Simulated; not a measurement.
All cells below were computed with r2SCAN (plane-wave PAW, no spin polarisation, atoms fixed as given).

Question: Rank them by band gap on the k mesh, smallest first (a metal counts as zero).
A.
CaHI (500 eV, 6×6×3 mesh on the cell that ran, as a rule the primitive one, gaussian 0.015 eV)
```cif
data_structure
_symmetry_space_group_name_H-M 'P4/nmm:1'
_symmetry_Int_Tables_number 129
_cell_length_a 4.0650
_cell_length_b 4.0650
_cell_length_c 8.3355
_cell_angle_alpha 90.000
_cell_angle_beta 90.000
_cell_angle_gamma 90.000
_cell_volume 137.74
loop_
_atom_site_label
_atom_site_type_symbol
_atom_site_symmetry_multiplicity
_atom_site_Wyckoff_symbol
_atom_site_fract_x
_atom_site_fract_y
_atom_site_fract_z
_atom_site_occupancy
Ca1 Ca 2 c 0.00000 0.50000 0.14000 1
H1 H 2 a 0.00000 0.00000 0.00000 1
I1 I 2 c 0.00000 0.50000 0.67000 1
```
B.
MgSe (500 eV, 9×9×9 mesh on the cell that ran, as a rule the primitive one, fermi-dirac 0.1 eV)
```
Se Mg
1.0
     3.71326    0.00000    0.00000
     0.00000    3.71326    0.00000
     0.00000    0.00000    3.71326
Se Mg
1 1
Direct
  0.50000 0.50000 0.50000
  0.00000 0.00000 0.00000
```
C.
CaIn2As2 (500 eV, 9×9×2 mesh on the cell that ran, as a rule the primitive one, fermi-dirac 0.1 eV)
```cif
data_structure
_symmetry_space_group_name_H-M 'P6_3/mmc'
_symmetry_Int_Tables_number 194
_cell_length_a 4.1747
_cell_length_b 4.1747
_cell_length_c 17.8393
_cell_angle_alpha 90.000
_cell_angle_beta 90.000
_cell_angle_gamma 120.000
_cell_volume 269.25
loop_
_atom_site_label
_atom_site_type_symbol
_atom_site_symmetry_multiplicity
_atom_site_Wyckoff_symbol
_atom_site_fract_x
_atom_site_fract_y
_atom_site_fract_z
_atom_site_occupancy
In1 In 4 f 0.33333 0.66667 0.17198 1
As1 As 4 f 0.33333 0.66667 0.60362 1
Ca1 Ca 2 a 0.00000 0.00000 0.00000 1
```

Answer: B (metal), C (0.33 eV), A (3.56 eV).

Origins: MgSe, a known structure type with other elements, at an estimated volume; CaIn2As2, a database entry at a rescaled volume; CaHI, a known structure type with other elements, at an estimated volume. Caveats for one or more cells: no spin-orbit coupling, which can shift this gap by tenths of an eV; the mesh misses a band edge that the path finds.

Timing: 3 timed runs behind this (inputs of 2 to 10 atoms) took 12 s to 3.7 min of wall time each, on one thread (processor not recorded). The program was a development build.
